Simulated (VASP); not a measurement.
# Rb (Cmcm) in VASP: further runs

The runs below take Rb through single point, with PBEsol.

Everything below comes from runs of VASP 6.6.1. Logs are shortened: lines on timing, memory, paths and dates and some standing lists are left out, and cuts for length are marked.

### 1 Starting point

Symmetry: Cmcm, No. 63, orthorhombic system. The conventional cell has a = 4.965 Å, b = 8.673 Å, c = 8.040 Å, α = 90.00°, β = 90.00°, γ = 90.00°.

This isn't the form of Rb at room conditions, which is bcc.

### 2 Single point, PBEsol (Rb -> Sr on all its sites, cell and atoms relaxed)

Contents of INCAR:

```
ALGO     = Fast           # electronic algorithm
EDIFF    = 1E-6           # SCF threshold, eV
ENCUT    = 520            # plane-wave cutoff, eV
GGA      = PS             # functional
ISIF     = 2              # what is computed and relaxed
ISMEAR   = 0              # smearing method
LASPH    = True           # aspherical terms in the spheres
LCHARG   = False          # write CHGCAR
LREAL    = False          # projectors in reciprocal space
LWAVE    = False          # write WAVECAR
NBANDS   = 17             # bands
NELM     = 100            # most SCF steps
PREC     = Accurate       # precision mode
SIGMA    = 0.1            # smearing width, eV
```

Contents of KPOINTS:

```
k-points
0
Gamma
  12 12 6
```

Contents of POSCAR:

```
Sr
1.0
    2.0881021048     -3.6292550135      0.0000000000
    2.0881021048      3.6292550135      0.0000000000
    0.0000000000      0.0000000000      6.9065622633
Sr
2
Direct
    0.8343933891      0.1656066109      0.7500000000
    0.1656066109      0.8343933891      0.2500000000
```

Potentials or basis: VASP PAW PBE potentials, release 64 (Sr_sv).

Launch:

```sh
$ cat potpaw_PBE.64/Sr_sv/POTCAR > POTCAR
$ mpirun -np 1 vasp_std > vasp.out
```

OUTCAR:

```text
EDIFF = 1E-6
   ENCUT = 520
   GGA = PS
   ISIF = 2
   ISMEAR = 0
   LASPH = True
   LREAL = False
   NELM = 100
   PREC = Accurate

 ion  position               nearest neighbor table
   1  0.834  0.166  0.750-   2 4.21   2 4.21   2 4.22   2 4.22   2 4.22   2 4.22
   2  0.166  0.834  0.250-   1 4.21   1 4.21   1 4.22   1 4.22   1 4.22   1 4.22

  LATTYP: Found a base centered orthorhombic cell.
 ALAT       =     4.1762042096
 B/A-ratio  =     1.7380639602
 C/A-ratio  =     1.6537894022

  Lattice vectors:

 A1 = (   2.0881021048,  -3.6292550135,   0.0000000000)
 A2 = (   2.0881021048,   3.6292550135,   0.0000000000)
 A3 = (   0.0000000000,   0.0000000000,   6.9065622633)

Analysis of symmetry for initial positions (statically):
=====================================================================
 Subroutine PRICEL returns:
 Original cell was already a primitive cell.

 Routine SETGRP: Setting up the symmetry group for a
 base centered orthorhombic supercell.

 Subroutine GETGRP returns: Found  8 space group operations
 (whereof  4 operations were pure point group operations)
 out of a pool of  8 trial point group operations.

The static configuration has the point symmetry C_2h.
 The point group associated with its full space group is D_2h.

Analysis of symmetry for dynamics (positions and initial velocities):
=====================================================================
 Subroutine PRICEL returns:
 Original cell was already a primitive cell.

 Routine SETGRP: Setting up the symmetry group for a
 base centered orthorhombic supercell.

 Subroutine GETGRP returns: Found  8 space group operations
 (whereof  4 operations were pure point group operations)
 out of a pool of  8 trial point group operations.

The dynamic configuration has the point symmetry C_2h.
 The point group associated with its full space group is D_2h.

 Subroutine INISYM returns: Found  8 space group operations
 (whereof  4 operations are pure point group operations),
 and found     1 'primitive' translations

----------------------------------------------------------------------------------------

                                     Primitive cell

  volume of cell :     104.6794

  direct lattice vectors                    reciprocal lattice vectors
     2.088102105 -3.629255013  0.000000000     0.239451892 -0.137769321  0.000000000
     2.088102105  3.629255013  0.000000000     0.239451892  0.137769321  0.000000000
     0.000000000  0.000000000  6.906562263     0.000000000  0.000000000  0.144789833

  length of vectors
     4.187082797  4.187082797  6.906562263     0.276256393  0.276256393  0.144789833

  position of ions in fractional coordinates (direct lattice)
     0.834393389  0.165606611  0.750000000
     0.165606611  0.834393389  0.250000000

  ion indices of the primitive-cell ions
   primitive index   ion index
                 1           1
                 2           2

----------------------------------------------------------------------------------------

 KPOINTS: k-points

Automatic generation of k-mesh.
 Grid dimensions read from file:
 generate k-points for:   12   12    6

 Generating k-lattice:

  Cartesian coordinates                     Fractional coordinates (reciprocal lattice)
     0.019954324 -0.011480777  0.000000000     0.083333333  0.000000000  0.000000000
     0.019954324  0.011480777  0.000000000     0.000000000  0.083333333  0.000000000
     0.000000000  0.000000000  0.024131639     0.000000000  0.000000000  0.166666667

  Length of vectors
     0.023021366  0.023021366  0.024131639

  Shift w.r.t. Gamma in fractional coordinates (k-lattice)
     0.000000000  0.000000000  0.000000000

 Subroutine IBZKPT returns following result:
 ===========================================

 Found    172 irreducible k-points:

 Following reciprocal coordinates:
            Coordinates               Weight
  0.000000  0.000000  0.000000      1.000000
  0.083333 -0.000000  0.000000      4.000000
  0.166667 -0.000000  0.000000      4.000000
  0.250000  0.000000  0.000000      4.000000
  0.333333  0.000000  0.000000      4.000000
  0.416667 -0.000000  0.000000      4.000000
[... 16 lines left out ...]
  0.500000  0.166667  0.000000      4.000000
 -0.416667  0.166667  0.000000      4.000000
 [... further k-points ...]
   k-points           NKPTS =    172   k-points in BZ     NKDIM =    172   number of bands    NBANDS=     17
   number of dos      NEDOS =    301   number of ions     NIONS =      2
   total plane-waves  NPLWV =  55296
   dimension x,y,z NGX =    32 NGY =   32 NGZ =   54
   dimension x,y,z NGXF=    64 NGYF=   64 NGZF=  108
   ions per type =               2
   NGX,Y,Z   is equivalent  to a cutoff of  12.71, 12.71, 13.00 a.u.
   NGXF,Y,Z  is equivalent  to a cutoff of  25.41, 25.41, 26.00 a.u.
 SYSTEM =  unknown system
   PREC   = accura    normal or accurate (medium, high low for compatibility)
   ISTART =      0    job   : 0-new  1-cont  2-samecut
   ICHARG =      2    charge: 1-file 2-atom 10-const
   ISPIN  =      1    spin polarized calculation?
   LNONCOLLINEAR =      F non collinear calculations
   LSORBIT =      F    spin-orbit coupling
   LASPH  =      T    aspherical Exc in radial PAW
   ENCUT  =  520.0 eV  38.22 Ry    6.18 a.u.   7.79  7.79 12.84*2*pi/ulx,y,z
   NELM   =    100;   NELMIN=  2; NELMDL= -5     # of ELM steps
   EDIFF  = 0.1E-05   stopping-criterion for ELM
   LREAL  =      F    real-space projection
   EDIFFG = 0.1E-04   stopping-criterion for IOM
   NSW    =      0    number of steps for IOM
   IBRION =     -1    ionic relax: 0-MD 1-quasi-New 2-CG
   NFREE  =      0    steps in history (QN), initial steepest desc. (CG)
   ISIF   =      2    stress and relaxation
   ISYM   =      2    0-nonsym 1-usesym 2-fastsym
   POTIM  = 0.5000    time-step for ionic-motion
   TEBEG  =    0.0;   TEEND  =   0.0 temperature during run
   PSTRESS=    0.0 pullay stress
   NELECT =      20.0000    total number of electrons
   NUPDOWN=      -1.0000    fix difference up-down
   EMIN   =  10.00;   EMAX   =-10.00  energy-range for DOS
   EFERMI =   0.00;   METHOD = LEGACY
   ISMEAR =     0;   SIGMA  =   0.10  broadening in eV -4-tet -1-fermi 0-gaus
   EFERMI_NEDOS =   21; number of points for ismear=-14 and -15
   IALGO  =     68    algorithm
   IMIX   =      4    mixing-type and parameters
     AMIX     =   0.40;   BMIX     =  1.00
     AMIX_MAG =   1.60;   BMIX_MAG =  1.00
  volume/ion in A,a.u.               =      52.34       353.21
  Fermi-wavevector in a.u.,A,eV,Ry     =   0.942897  1.781818 12.096335  0.889056
  Thomas-Fermi vector in A             =   2.070552
   LORBIT       =      0    0 simple, 1 ext, 2 COOP (PROOUT), +10 PAW based schemes
   GGA     = PS    functional components
   LHFCALC =     F    Hartree Fock is set to
   AEXX    =    0.0000 exact exchange contribution
   IVDW    =     0    specifies the selected vdW correction
   LEPSILON=     F    determine dielectric tensor
   LRPA    =     F    only Hartree local field effects (RPA)
 non-spin polarized calculation
 RMM-DIIS sequential band-by-band and
 Gauss-broadening in eV      SIGMA  =   0.10
  energy-cutoff  :      520.00
  volume of cell :      104.68
 maximum number of plane-waves:      2842
   NGX = 15   NGY = 15   NGZ = 25

 number of electron      20.0000000 magnetization

 Free energy of the ion-electron system (eV)
  ---------------------------------------------------
  ext. energy  EPLUGINS =         0.00000000
  ---------------------------------------------------
  free energy    TOTEN  =        -3.67548742 eV

  energy without entropy =       -3.66202710  energy(sigma->0) =       -3.66875726

 E-fermi :   1.6807     XC(G=0):  -7.5866

 val. band max:        1.6784644431   @ k =  -0.3333   0.2500   0.0000
 cond. band min:       1.6810157255   @ k =   0.5000   0.3333   0.0000
 fundamental gap:      0.0025512824
 Fermi energy:         1.6806583100

 k-point     1 :       0.0000    0.0000    0.0000
  band No.  band energies     occupation
      1     -34.7708      2.00000
      2     -34.7538      2.00000
      3     -16.8928      2.00000
      4     -16.6943      2.00000
      5     -16.6922      2.00000
      6     -16.6633      2.00000
[... 9 lines left out ...]
     16       4.4497      0.00000
     17       5.0339      0.00000

 k-point     2 :       0.0833   -0.0000    0.0000
  band No.  band energies     occupation
      1     -34.7697      2.00000
      2     -34.7532      2.00000
      3     -16.8875      2.00000
      4     -16.7055      2.00000
      5     -16.6976      2.00000
      6     -16.6759      2.00000
[... 9 lines left out ...]
     16       4.5364      0.00000
     17       4.8972      0.00000

 k-point     3 :       0.1667   -0.0000    0.0000
  band No.  band energies     occupation
      1     -34.7666      2.00000
      2     -34.7517      2.00000
      3     -16.8726      2.00000
      4     -16.7401      2.00000
      5     -16.7111      2.00000
      6     -16.7081      2.00000
[... 9 lines left out ...]
     16       4.4593      0.00000
     17       4.6630      0.00000

 k-point     4 :       0.2500    0.0000    0.0000
  band No.  band energies     occupation
      1     -34.7623      2.00000
      2     -34.7497      2.00000
      3     -16.8502      2.00000
      4     -16.7877      2.00000
      5     -16.7579      2.00000
      6     -16.7220      2.00000
[... 9 lines left out ...]
     16       4.8090      0.00000
     17       4.8719      0.00000
[... 343 lines left out ...]
      1     -34.7511      2.00000
      2     -34.7469      2.00000
      3     -16.8680      2.00000
      4     -16.8331      2.00000
      5     -16.7779      2.00000
      6     -16.7749      2.00000
[... 9 lines left out ...]
     16       5.7844      0.00000
     17       5.8141      0.00000

 k-point    23 :       0.5000    0.1667    0.0000
  band No.  band energies     occupation
      1     -34.7526      2.00000
      2     -34.7470      2.00000
      3     -16.8574      2.00000
      4     -16.8279      2.00000
      5     -16.7895      2.00000
      6     -16.7674      2.00000
[... 9 lines left out ...]
     16       5.4389      0.00000
     17       5.7846      0.00000

 k-point    24 :      -0.4167    0.1667    0.0000
  band No.  band energies     occupation
      1     -34.7560      2.00000
      2     -34.7476      2.00000
      3     -16.8291      2.00000
      4     -16.8135      2.00000
      5     -16.8130      2.00000
      6     -16.7479      2.00000
[... 9 lines left out ...]
     16       5.1505      0.00000
     17       5.5411      0.00000

 [... further k-points ...]

------------------------ aborting loop because EDIFF is reached ----------------------------------------

  FORCE on cell =-STRESS in cart. coord.  units (eV):
  Direction    XX          YY          ZZ          XY          YZ          ZX
  --------------------------------------------------------------------------------------
  -------------------------------------------------------------------------------------
  Total        0.0587945      0.0406491     -0.0528653      0.0000000      0.0000000      0.0000000
  in kB        0.8998828      0.6221579     -0.8091330      0.0000000      0.0000000      0.0000000
  external PRESSURE =       0.2376359 kB  Pullay stress =       0.0000000 kB

 VOLUME and BASIS-vectors are now :
 -----------------------------------------------------------------------------
  energy-cutoff  :      520.00
  volume of cell :      104.68
      direct lattice vectors                 reciprocal lattice vectors
     2.088102105 -3.629255013  0.000000000     0.239451892 -0.137769321  0.000000000
     2.088102105  3.629255013  0.000000000     0.239451892  0.137769321  0.000000000
     0.000000000  0.000000000  6.906562263     0.000000000  0.000000000  0.144789833

 POSITION                                       TOTAL-FORCE (eV/Angst)
 -----------------------------------------------------------------------------------
      2.08810     -2.42720      5.17992         0.000000      0.001106      0.000000
      2.08810      2.42720      1.72664         0.000000     -0.001106     -0.000000
 -----------------------------------------------------------------------------------
    total drift:                               -0.000000     -0.000000     -0.000000

  FREE ENERGIE OF THE ION-ELECTRON SYSTEM (eV)
  ---------------------------------------------------
  free  energy   TOTEN  =        -3.6754874202 eV

  energy  without entropy=       -3.6620270986  energy(sigma->0) =       -3.66875726
```

It took 2.5 min on 1 thread of Intel Xeon Platinum 8559C (Emerald Rapids), shared host; peak memory 0.41 GiB.

What came out:

- Free energy: -3.6755 eV
- Pressure: 0.0 GPa
- Band gap on the k mesh: none (metal or under the smearing width)

Caveat: the PAW data sets were made with another functional, which shifts forces and pressure a little.

### 3 Single point, PBEsol

Contents of INCAR:

```
PREC = Accurate ; ENCUT = 520
EDIFF = 1E-6 ; ISMEAR = 0
SIGMA = 0.1 ; LREAL = F
LASPH = T ; NELM = 100
ALGO = Fast ; ISIF = 2
LWAVE = F ; LCHARG = T
GGA = PS ; LELF = T
LVHAR = T ; NBANDS = 16
```

Contents of KPOINTS:

```
Automatic mesh
0
Gamma
  10 10 6
```

Contents of POSCAR:

```
Rb
1.0
    2.4823436099     -4.3365099188      0.0000000000
    2.4823436099      4.3365099188      0.0000000000
    0.0000000000      0.0000000000      8.0402787377
Rb
2
Direct
    0.8349258781      0.1650741219      0.7500000000
    0.1650741219      0.8349258781      0.2500000000
```

Potentials or basis: VASP PAW PBE potentials, release 64 (Rb_sv).

Launch:

```sh
$ cat potpaw_PBE.64/Rb_sv/POTCAR > POTCAR
$ mpirun -np 1 vasp_std > vasp.out
```

OUTCAR:

```text
PREC = Accurate
   ENCUT = 520
   EDIFF = 1E-6
   ISMEAR = 0
   LREAL = F
   LASPH = T
   NELM = 100
   ISIF = 2
   GGA = PS

 ion  position               nearest neighbor table
   1  0.835  0.165  0.750-   2 4.94   2 4.94   2 4.95   2 4.95   2 4.95   2 4.95
   2  0.165  0.835  0.250-   1 4.94   1 4.94   1 4.95   1 4.95   1 4.95   1 4.95

  LATTYP: Found a base centered orthorhombic cell.
 ALAT       =     4.9646872198
 B/A-ratio  =     1.7469418422
 C/A-ratio  =     1.6194935112

  Lattice vectors:

 A1 = (   2.4823436099,  -4.3365099188,   0.0000000000)
 A2 = (   2.4823436099,   4.3365099188,   0.0000000000)
 A3 = (   0.0000000000,   0.0000000000,   8.0402787377)

Analysis of symmetry for initial positions (statically):
=====================================================================
 Subroutine PRICEL returns:
 Original cell was already a primitive cell.

 Routine SETGRP: Setting up the symmetry group for a
 base centered orthorhombic supercell.

 Subroutine GETGRP returns: Found  8 space group operations
 (whereof  4 operations were pure point group operations)
[... 166 lines left out ...]

  energy without entropy =       -2.04822652  energy(sigma->0) =       -2.05249501

 E-fermi :   0.0394     XC(G=0):  -5.6462

 val. band max:        0.0386506022   @ k =  -0.4000   0.4000   0.5000
 cond. band min:       0.0552494370   @ k =   0.4000   0.0000   0.5000
 fundamental gap:      0.0165988348
 Fermi energy:         0.0393591952

 k-point     1 :       0.0000    0.0000    0.0000
  band No.  band energies     occupation
      1     -28.7657      2.00000
      2     -28.7605      2.00000
      3     -12.9244      2.00000
      4     -12.8266      2.00000
      5     -12.8249      2.00000
      6     -12.8093      2.00000
[... 433 lines left out ...]
      3     -12.8935      2.00000
      4     -12.8793      2.00000
      5     -12.8708      2.00000
      6     -12.8603      2.00000
[... 8 lines left out ...]
     15       2.7467      0.00000
     16       3.5681      0.00000

 [... further k-points ...]

------------------------ aborting loop because EDIFF is reached ----------------------------------------

  FORCE on cell =-STRESS in cart. coord.  units (eV):
  Direction    XX          YY          ZZ          XY          YZ          ZX
  --------------------------------------------------------------------------------------
  -------------------------------------------------------------------------------------
  Total        0.0120166     -0.0033464      0.0049320      0.0000000      0.0000000      0.0000000
  in kB        0.1112215     -0.0309729      0.0456487      0.0000000      0.0000000      0.0000000
  external PRESSURE =       0.0419658 kB  Pullay stress =       0.0000000 kB

 VOLUME and BASIS-vectors are now :
 -----------------------------------------------------------------------------
  energy-cutoff  :      520.00
  volume of cell :      173.10
      direct lattice vectors                 reciprocal lattice vectors
     2.482343610 -4.336509919  0.000000000     0.201422558 -0.115300094  0.000000000
     2.482343610  4.336509919  0.000000000     0.201422558  0.115300094  0.000000000
     0.000000000  0.000000000  8.040278738     0.000000000  0.000000000  0.124373798

 POSITION                                       TOTAL-FORCE (eV/Angst)
 -----------------------------------------------------------------------------------
      2.48234     -2.90482      6.03021         0.000000     -0.000058     -0.000000
      2.48234      2.90482      2.01007         0.000000      0.000058      0.000000
 -----------------------------------------------------------------------------------
    total drift:                               -0.000000     -0.000000     -0.000000

  FREE ENERGIE OF THE ION-ELECTRON SYSTEM (eV)
  ---------------------------------------------------
  free  energy   TOTEN  =        -2.0567634933 eV

  energy  without entropy=       -2.0482265226  energy(sigma->0) =       -2.05249501
```

OSZICAR:

```text
N       E                     dE             d eps       ncg     rms          rms(c)
DAV:   1     0.113623475848E+03    0.11362E+03   -0.69732E+03  3968   0.859E+02
DAV:   2     0.100574031971E+02   -0.10357E+03   -0.10053E+03  5352   0.183E+02
DAV:   3    -0.953053354360E+00   -0.11010E+02   -0.10937E+02  5568   0.579E+01
DAV:   4    -0.204934484516E+01   -0.10963E+01   -0.10960E+01  6696   0.126E+01
DAV:   5    -0.205724670344E+01   -0.79019E-02   -0.79016E-02  5568   0.122E+00    0.168E+00
RMM:   6    -0.205613237103E+01    0.11143E-02   -0.49878E-03  4372   0.375E-01    0.103E+00
RMM:   7    -0.205661467680E+01   -0.48231E-03   -0.92438E-03  4648   0.488E-01    0.756E-02
RMM:   8    -0.205674493497E+01   -0.13026E-03   -0.56253E-04  5795   0.130E-01    0.109E-02
RMM:   9    -0.205675964238E+01   -0.14707E-04   -0.13941E-04  6528   0.498E-02    0.106E-02
RMM:  10    -0.205676287176E+01   -0.32294E-05   -0.23890E-05  6705   0.233E-02    0.669E-03
RMM:  11    -0.205676349330E+01   -0.62153E-06   -0.96855E-06  5819   0.124E-02
   1 F= -.20567635E+01 E0= -.20524950E+01  d E =-.853697E-02
```

It took 4.6 min on 1 thread of Intel Xeon Platinum 8488C (Sapphire Rapids), shared host; peak memory 0.46 GiB.

Results:

| Item | Value |
| --- | --- |
| Free energy | -2.0568 eV |
| Pressure | 0.0 GPa |
| Band gap on the k mesh | none (metal or under the smearing width) |

Caveat: the PAW data sets were made with another functional, which shifts forces and pressure a little.
